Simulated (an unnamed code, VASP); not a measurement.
One calculation of InP, two programs

```
CELL_PARAMETERS angstrom
-0.01046 2.86881 2.86632
2.86963 -0.00715 2.86301
2.88848 2.88434 -0.02599
ATOMIC_POSITIONS crystal
In 0.98580 0.98037 0.01539
P 0.76420 0.76963 0.73461
```

Change from the starting cell: all atoms moved at random, cell strained at random.

Alike in both runs: task single point; functional PBE; k mesh 8 × 8 × 8; occupations gaussian, width 0.02 eV; no spin polarisation.

|  | VASP | unnamed code |
| --- | --- | --- |
| version | VASP 6.6.1 | unnamed code |
| potentials or method | VASP PAW PBE potentials, release 64 (In_d, P) | scalar-relativistic, plane waves, PAW |
| plane-wave cutoff (eV) | 520 | 420 |
| valence electrons in the cell | 18 | 18 |

```csv
,VASP,unnamed code,unnamed code less VASP
gap on the k mesh at the Fermi level (eV),0.73,0.73,0.000
least direct gap on the mesh (eV),0.73,0.73,0.000
pressure (GPa),8.7,8.7,+0.06
largest component of the traceless stress (GPa),6.97,7.05,+0.082
rms of the force components (eV/Å),1.033,1.043,+0.0096
```

Atom by atom the forces differ by 0.010 eV/Å (rms over components). With one functional, cell and mesh, what is left measures potentials, basis and numerics.

Caveats: spin-orbit coupling is left out, which moves the levels of the heavy elements; forces of over 1 eV/Å show positions far from the minimum, so gaps and moduli don't describe the material at rest. A k mesh can miss the band edges.

Cost of the runs:

- unnamed code: 25 s of wall time on 1 thread (processor not recorded), started by `dft run input.yaml --threads 1 --pin off --max-ram 1331MiB --backend cpu --events-out ev --progress --plain --runs-dir out`.

Each run was timed once on a host shared with other jobs, which can slow it. A run may also have computed things that aren't shown. The unnamed code was a development build. These times show the scale of the cost.
